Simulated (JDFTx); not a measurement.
Si:

```
Si
1.0
     3.83132    0.00000    0.00000
    -1.91566    3.31802    0.00000
     0.00000    0.00000    6.33262
Si
4
Direct
  0.66241 0.33371 0.94032
  0.33469 0.65868 0.43431
  0.67437 0.34542 0.56219
  0.31425 0.64739 0.05883
```

This isn't the form of Si at room conditions, which is diamond.

The cell isn't the ideal one: atoms moved at random, drawn with an rms of 0.05 Å.

Below is the output of JDFTx 1.7.0 (patched build) for this cell. Logs are shortened: lines on timing, memory, paths and dates and some standing lists are left out, and cuts for length are marked.

```text
*************** JDFTx 1.7.0 (patched build) ***************

Input parsed successfully to the following command list (including defaults):
[... the input with its defaults ...]

---------- Setting up symmetries ----------

Found 24 point-group symmetries of the bravais lattice
Found 1 space-group symmetries with basis
Applied RMS atom displacement 0 bohrs to make symmetries exact.

---------- Initializing the Grid ----------
R =
[      7.24014     -3.62007            0  ]
[            0      6.27015            0  ]
[            0            0      11.9669  ]
unit cell volume = 543.259
G =
[   0.867826    0.50104         -0  ]
[          0    1.00208          0  ]
[          0         -0   0.525046  ]
Minimum fftbox size, Smin = [  40  40  68  ]
Chosen fftbox size, S = [  40  40  70  ]

---------- Initializing tighter grid for wavefunction operations ----------
R =
[      7.24014     -3.62007            0  ]
[            0      6.27015            0  ]
[            0            0      11.9669  ]
unit cell volume = 543.259
G =
[   0.867826    0.50104         -0  ]
[          0    1.00208          0  ]
[          0         -0   0.525046  ]
Minimum fftbox size, Smin = [  28  28  48  ]
Chosen fftbox size, S = [  28  28  48  ]

---------- Exchange Correlation functional ----------
Initalized PBEsol GGA exchange.
Initalized PBEsol GGA correlation.

---------- Setting up pseudopotentials ----------
Width of ionic core gaussian charges (only for fluid interactions / plotting) set to 0

Reading pseudopotential file 'pseudo/Si.upf':
  'Si' pseudopotential, 'PBESOL' functional
  Generated using ONCVPSP code by D. R. Hamann
  4 valence electrons, 2 orbitals, 6 projectors, 1001 radial grid points, with lMax = 2
    3S    l: 0   occupation:  2.0   eigenvalue: -0.395742
    3P    l: 1   occupation:  2.0   eigenvalue: -0.149099
  Core radius for overlap checks: 1.86 bohrs.

Initialized 1 species with 4 total atoms.

Folded 1 k-points by 8x8x4 to 256 k-points.

[... 43 lines left out ...]
	FillingsUpdate:  mu: +0.240631814  nElectrons: 16.000000
SCF: Cycle:  5   F: -15.859905541247256   dF: -1.526e-06   |Residual|: 5.415e-04   |deigs|: 2.483e-04
	FillingsUpdate:  mu: +0.240576441  nElectrons: 16.000000
SCF: Cycle:  6   F: -15.859906144766974   dF: -6.035e-07   |Residual|: 9.646e-05   |deigs|: 2.190e-04
	FillingsUpdate:  mu: +0.240591589  nElectrons: 16.000000
SCF: Cycle:  7   F: -15.859906343660997   dF: -1.989e-07   |Residual|: 5.598e-05   |deigs|: 1.716e-04
	FillingsUpdate:  mu: +0.240586346  nElectrons: 16.000000
SCF: Cycle:  8   F: -15.859906435087375   dF: -9.143e-08   |Residual|: 7.893e-06   |deigs|: 1.695e-04
	FillingsUpdate:  mu: +0.240586516  nElectrons: 16.000000
SCF: Cycle:  9   F: -15.859906465372447   dF: -3.029e-08   |Residual|: 8.965e-06   |deigs|: 1.485e-04
	FillingsUpdate:  mu: +0.240585865  nElectrons: 16.000000
SCF: Cycle: 10   F: -15.859906481156381   dF: -1.578e-08   |Residual|: 1.923e-06   |deigs|: 2.459e-04
	FillingsUpdate:  mu: +0.240585728  nElectrons: 16.000000
SCF: Cycle: 11   F: -15.859906486058758   dF: -4.902e-09   |Residual|: 1.471e-06   |deigs|: 1.224e-04
	FillingsUpdate:  mu: +0.240585674  nElectrons: 16.000000
SCF: Cycle: 12   F: -15.859906488653868   dF: -2.595e-09   |Residual|: 4.441e-07   |deigs|: 1.090e-04
	FillingsUpdate:  mu: +0.240585663  nElectrons: 16.000000
SCF: Cycle: 13   F: -15.859906489488095   dF: -8.342e-10   |Residual|: 5.078e-07   |deigs|: 7.946e-05
	FillingsUpdate:  mu: +0.240585634  nElectrons: 16.000000
SCF: Cycle: 14   F: -15.859906489940768   dF: -4.527e-10   |Residual|: 2.370e-07   |deigs|: 1.432e-04
SCF: Converged (|Delta E|<1.000000e-09 for 2 iters).

Setting wave functions to eigenvectors of Hamiltonian
Converging empty states (this may take a while):
EmptyStates: None of the convergence criteria satisfied.
|deigs|: 6.427e-04

# Stress tensor in Cartesian coordinates [Eh/a0^3]:
[ -7.84043e-05 -4.20841e-06 -1.76585e-05  ]
[ -4.20841e-06  7.10176e-05 -6.15788e-07  ]
[ -1.76585e-05 -6.15788e-07  4.46331e-05  ]

# Ionic positions in lattice coordinates:
ion Si   0.662409000000000   0.333713000000000   0.940325000000000 1
ion Si   0.334686000000000   0.658685000000000   0.434314000000000 1
ion Si   0.674367000000000   0.345422000000000   0.562186000000000 1
ion Si   0.314249000000000   0.647393000000000   0.058825000000000 1

# Forces in Cartesian coordinates:
force Si  -0.005405437914168  -0.014852240951189  -0.010283872162660 1
force Si  -0.004448084761035   0.013849450034468   0.000086131818498 1
force Si   0.003629455795096  -0.014611883147536   0.002489782522204 1
force Si   0.006224133534723   0.015614653339733   0.007707863016416 1

# Energy components:
   Eewald =      -16.7377121455207529
       EH =        1.1023895043912857
     Eloc =       -3.7318003294140643
      Enl =        2.4783699908831118
      Exc =       -6.1430663553654021
 Exc_core =        1.0620998593477176
       KE =        6.1098467149129183
-------------------------------------
     Etot =      -15.8598727607651817
       TS =        0.0000337291755867
-------------------------------------
        F =      -15.8599064899407676

IonicMinimize: Iter:   0  F: -15.859906489940768  |grad|_K:  9.755e-03
IonicMinimize: None of the convergence criteria satisfied after 0 iterations.

#--- Lowdin population analysis ---
# oxidation-state Si +0.040 +0.032 +0.032 +0.039

Dumping 'run.eigStats' ...
	eMin: -0.215211 at state 0 ( [ +0.000000 +0.000000 +0.000000 ] spin 0 )
	HOMO: +0.240506 at state 15 ( [ +0.000000 +0.500000 +0.000000 ] spin 0 )
	mu  : +0.240586
	LUMO: +0.242236 at state 0 ( [ +0.000000 +0.000000 +0.000000 ] spin 0 )
	eMax: +0.472614 at state 11 ( [ +0.000000 +0.375000 +0.000000 ] spin 0 )
	HOMO-LUMO gap: +0.001730
	Optical gap  : +0.015955 at state 0 ( [ +0.000000 +0.000000 +0.000000 ] spin 0 )
WARNING: the last solve of the electrons (or of bands or displaced states from it) ended unconverged.
Done!
```

Task: What input gives this log?

Result: Single point with PBEsol, no spin polarisation. The files as run (others can give the same):

Si.in
```
lattice \
    7.2401406968    -3.6200703485     0.0000000000 \
    0.0000000000     6.2701457705     0.0000000000 \
    0.0000000000     0.0000000000    11.9669212312
coords-type Lattice
ion Si     0.6624090000     0.3337130000     0.9403250000 1
ion Si     0.3346860000     0.6586850000     0.4343140000 1
ion Si     0.6743670000     0.3454220000     0.5621860000 1
ion Si     0.3142490000     0.6473930000     0.0588250000 1

ion-species pseudo/Si.upf
elec-cutoff 18 144
elec-ex-corr gga-PBEsol
kpoint-folding 8 8 4
elec-smearing Fermi 0.0018374661
elec-n-bands 14
electronic-SCF nIterations 100 energyDiffThreshold 1e-09
electronic-minimize nIterations 30 energyDiffThreshold 1e-7
converge-empty-states yes
forces-output-coords Cartesian

dump-name run.$VAR
dump End Ecomponents EigStats BandEigs Kpoints Forces Stress
```

Potentials or basis: PseudoDojo-SR-PBEsol-0.4.1-standard with smoothed tails.
Command:
```sh
$ jdftx -c 1 -i Si.in -o Si.out
```

Caveat: the empty levels aren't tightly converged.

Run time: a run of the PBEsol single point behind this (4 atoms in its input) took 86 s (wall time) on one thread of AMD EPYC 9R45 (Zen 5). The host was shared, so the time is rough.
